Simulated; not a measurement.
**HgF: frozen-core PAW against all-electron methods**

```
Hg F
1.0
    -1.83000    1.83000    5.45000
     1.83000   -1.83000    5.45000
     1.83000    1.83000   -5.45000
Hg F
2 2
Cartesian
  0.0000 0.0000 1.2099
  0.0000 0.0000 9.6901
  0.0000 0.0000 3.5207
  0.0000 0.0000 7.3793
```

Atom numbers follow the list: Hg1, Hg2, F3, F4.

The geometry is COD entry 9008977, unchecked; take it as a test cell.

Spin–orbit coupling is left out, though it moves levels of the heavy atoms by tenths of an eV or more.

All numbers are computed: DFT, PBE, PAW with the program's default frozen-core files, scalar-relativistic; DFT, PBE, all-electron LAPW, scalar-relativistic.

For PAW: a Γ-centred 10×10×10 k mesh, Fermi–Dirac smearing of 0.02 eV, cutoff 420 eV, no spin polarisation. LAPW targets a basis error of 1 meV/atom. The runs share mesh, smearing and spin set-up. Plane-wave (PAW) pressures include the program's estimate of the Pulay term.

Stress and pressure are positive in compression.

Levels count from the top of the valence band.

PAW results:

| quantity | PAW |
| --- | --- |
| pressure (GPa) | 3.96 |
| stress xx (GPa) | 2.22 |
| stress zz (GPa) | 7.45 |
| force on Hg1, z (eV/Å) | 2.554 |
| force on F3, z (eV/Å) | -0.668 |
| band gap (eV) | 1.361 |
| highest filled level at Γ (eV) | -1.985 |
| lowest empty level at Γ (eV) | 3.500 |
| highest filled level at P (eV) | -0.143 |
| lowest empty level at P (eV) | 4.164 |

(1) What does LAPW (all electrons) give for the same quantities?

## Answers

(1) 
```tsv
quantity	LAPW
pressure (GPa)	3.96
stress xx (GPa)	2.20
stress zz (GPa)	7.47
force on Hg1, z (eV/Å)	2.566
force on F3, z (eV/Å)	-0.668
band gap (eV)	1.363
highest filled level at Γ (eV)	-1.983
lowest empty level at Γ (eV)	3.501
highest filled level at P (eV)	-0.143
lowest empty level at P (eV)	4.166
```

Run times: of two timed runs behind this (inputs of 4 atoms), the shorter took 35 s of wall time and the longer 4.8 min, on one thread of Arm Neoverse V2. Launch command: `dft run input.yaml --threads 1 --pin off --max-ram 4096MiB --backend cpu --events-out ev --progress --plain --runs-dir out`. The hosts were shared with other jobs. The program was a development build.
